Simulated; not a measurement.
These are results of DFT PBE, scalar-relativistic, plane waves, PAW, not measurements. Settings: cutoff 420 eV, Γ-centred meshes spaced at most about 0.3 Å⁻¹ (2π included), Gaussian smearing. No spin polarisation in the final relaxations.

The zero of energy is the elements' standard structures at the same level; no fitted shifts are applied.

A relaxed structure of ZnS2 has 17.99 Å³/atom, −0.373 eV/atom against the elements, a gap of 1.45 eV on its mesh:

```cif
data_structure
_symmetry_space_group_name_H-M 'P 1'
_symmetry_Int_Tables_number 1
_cell_length_a 5.9988
_cell_length_b 5.9988
_cell_length_c 5.9988
_cell_angle_alpha 90.000
_cell_angle_beta 90.000
_cell_angle_gamma 90.000
_cell_volume 215.87
loop_
_atom_site_label
_atom_site_type_symbol
_atom_site_fract_x
_atom_site_fract_y
_atom_site_fract_z
_atom_site_occupancy
Zn1 Zn 0.50000 0.50000 0.00000 1
Zn2 Zn 0.50000 0.00000 0.50000 1
Zn3 Zn 0.00000 0.50000 0.50000 1
Zn4 Zn 0.00000 0.00000 0.00000 1
S1 S 0.10047 0.89953 0.39953 1
S2 S 0.89953 0.39953 0.10047 1
S3 S 0.39953 0.10047 0.89953 1
S4 S 0.60047 0.60047 0.60047 1
S5 S 0.89953 0.10047 0.60047 1
S6 S 0.10047 0.60047 0.89953 1
S7 S 0.60047 0.89953 0.10047 1
S8 S 0.39953 0.39953 0.39953 1
```

Problem. Se takes the place of S on the same sites, and the cell is relaxed. What changes?

Solution. ZnSe2 has a = 6.364 Å: 21.48 Å³/atom, −0.329 eV/atom against the elements, a gap of 0.81 eV on its mesh. The volume per atom changes by +19.4 % and the formation energy by +0.044 eV/atom (from unrounded values). The gap narrows by 0.64 eV. Covalent radii: S 1.05 Å, Se 1.20 Å; electronegativities 2.58 and 2.55. The cell follows the size of the atom. Zn is surrounded by 6 Se at 2.68 Å; Se has 1 Se at 2.39 Å and 3 Zn at 2.68 Å.

```xyz
12
Lattice="6.3641 0.0000 0.0000 0.0000 6.3641 0.0000 0.0000 0.0000 6.3641" Properties=species:S:1:pos:R:3 pbc="T T T"
Zn    3.1820    3.1820    0.0000
Zn    3.1820    0.0000    3.1820
Zn    0.0000    3.1820    3.1820
Zn    0.0000    0.0000    0.0000
Se    0.6913    5.6728    2.4907
Se    5.6728    2.4907    0.6913
Se    2.4907    0.6913    5.6728
Se    3.8733    3.8733    3.8733
Se    5.6728    0.6913    3.8733
Se    0.6913    3.8733    5.6728
Se    3.8733    5.6728    0.6913
Se    2.4907    2.4907    2.4907
```

The two cells were relaxed from separate starts that ended on the same group and sites; both derive from database cells. Kohn–Sham gaps at this level usually fall short of measured ones. The reference forms of S and Se are held partly by dispersion forces, which this level lacks.

Time and hardware: of two of the runs behind this (PBE cell relaxation; inputs of 12 atoms), the shorter took 37 s of wall time and the longer 2 min, on one thread of Intel Xeon 6975P-C (Granite Rapids) or Intel Xeon Platinum 8259CL (Skylake/Cascade Lake). Launch command: `dft run input.yaml --threads 1 --pin off --max-ram 2560MiB --backend cpu --events-out ev --progress --plain --runs-dir out`. The hosts were shared with other jobs. The program was a development build.
